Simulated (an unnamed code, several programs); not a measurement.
CdPdF₆ (started from an entry of an open crystallographic database), relaxed with r2SCAN in the unnamed code (plane waves, PAW): space group R-3 (No. 148), trigonal; conventional cell a = 5.085 Å, c = 14.463 Å, 13.49 Å³ an atom. Cd is surrounded by 6 F at 2.23 Å; Pd is surrounded by 6 F at 1.92 Å; F is surrounded by 1 Pd at 1.92 Å and 1 Cd at 2.23 Å. The cell was then scaled with its shape and fractional coordinates held, which makes it stiffer than a relaxed compression. (Simulation; spin polarisation is off.)

```tsv
V (Å³/atom)	E (meV/atom)
12.683	20.44
13.088	4.87
13.493	0.00
14.302	15.81
```

Problem. Pass a cubic E = c₀ + c₁u + c₂u² + c₃u³, with u = V − 13.392 Å³, through these points.

Solution. c₀ = 0.30, c₁ = -5.866, c₂ = 28.891, c₃ = -4.0854 (meV and Å³).

Problem. Where is the minimum, and what bulk modulus follows?

Solution. dE/du = 0 at u = +0.104, so V₀ = 13.50 Å³. B = V₀ d²E/dV² = 13.50 × (2c₂ + 6c₃u) = 13.50 × 55.238 = 745 meV/Å³, and 1 meV/Å³ is 0.16022 GPa: 119 GPa. A third-order Birch-Murnaghan fit to all five points gives 13.50 Å³ and 118 GPa.

Problem. Predict the energy and the pressure at the withheld volume, 13.897 Å³.

Solution. With u = +0.505: E ≈ 4.18 meV and P = −dE/dV ≈ -3.23 GPa. The run gives 4.14 meV and, from its stress, -3.22 GPa.

Timing: 5 of the runs behind this (r2SCAN single point; inputs of 8 atoms) took 13 to 14 s of wall time each (median 14 s), on 2 threads of Arm Neoverse V1. Launch command: `dft run input.yaml --threads 2 --pin off --max-ram 3686MiB --backend cpu --events-out ev --progress --plain --runs-dir out`. The hosts were shared, so the times are rough. The unnamed code was a development build.
